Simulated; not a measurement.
Computed properties of Al₂Os (I4/mmm)

All numbers come from an electronic-structure code. (Simulation; no magnetic order is allowed.)

Structure: Al₂Os (I4/mmm) from a database structure, at its r2SCAN minimum. It is tetragonal, I4/mmm (No. 139); a = 3.157 Å, c = 8.308 Å in the conventional setting, 13.80 Å³ an atom. Around Al lie 5 Os at 2.60–2.81 Å and 5 Al at 2.68 Å; around Os lie 10 Al at 2.60–2.81 Å.

Relaxed lattice by functional, symmetry kept:
```json
{"functional": "PBE", "k mesh": "10×10×10", "a (Å)": "3.183", "c (Å)": "8.343", "volume (Å³/atom)": "14.09"}
{"functional": "r2SCAN", "k mesh": "10×10×10", "a (Å)": "3.157", "c (Å)": "8.308", "volume (Å³/atom)": "13.80"}
{"functional": "PBEsol", "k mesh": "10×10×10", "a (Å)": "3.156", "c (Å)": "8.296", "volume (Å³/atom)": "13.77"}
```

Gaps on the r2SCAN cell, each the least over its mesh and the special points:
```
  level    k mesh  gap (eV)      kind                    edges  least direct gap (eV)
    LDA  12×12×12      0.24  indirect  Γ–X (0.44) → G–M (0.26)                   1.18
PBE+SOC  12×12×12      0.36  indirect  Γ–X (0.44) → G–M (0.26)                   1.25
 r2SCAN  12×12×12      0.46  indirect  Γ–X (0.44) → G–M (0.26)                   1.47
```
PBE+SOC: smearing of 0.02 eV; the others have fixed occupations.
Wave cutoffs: 420 eV, 500 eV (r2SCAN).
Points off the special ones are mesh points or PBE's searched band edges, reused at the other levels. PBE's own run along the path (0.34 eV) came before the search for the edges and missed one, so it isn't listed.

With r2SCAN the valence top lies at Γ–X (0.44 of the way from Γ) and the conduction bottom at G–M (0.26 of the way from G), 0.46 eV higher; the smallest vertical gap, at P–N (0.30 of the way from P), is 1.47 eV.

Among these functionals the gap stays indirect.

On the PBEsol cell (a = 3.156 Å, c = 8.296 Å), with PBEsol: The zone-centre optical frequencies run from 252 to 465 cm⁻¹, none imaginary (the rest of the zone wasn't tested). The long-range field leaves the highest mode where it is. By the program's warning the force constants, and with them frequencies and ε⁰, aren't converged on this mesh. The electronic dielectric tensor ε∞ is 16.74 along x and y, 17.76 along z. With the ions relaxed, ε⁰ is 34.0 along x and y, 30.0 along z. Born charges, averaged over directions: Al +2.96, Os -5.91 e.

Only the levels marked +SOC include spin-orbit coupling.

Cost: 8 timed runs behind this took 5.5 s to 2.4 min of wall time each (median 12 s), on 2 threads of Intel Xeon Platinum 8259CL (Skylake/Cascade Lake). Of these: LDA single point (3 atoms), 5.5 s; PBE band structure (3 atoms), 5.6 s; PBEsol relaxation (3 atoms), 11 s; r2SCAN single point (3 atoms), 13 s; r2SCAN relaxation (3 atoms), 22 s; PBEsol phonon run, 2.4 min. Launch command: `dft run input.yaml --threads 2 --pin off --max-ram 2211MiB --backend cpu --events-out ev --progress --plain --runs-dir out`. This isn't a like-for-like benchmark. The hosts were shared, so the times are rough. The program was a development build.
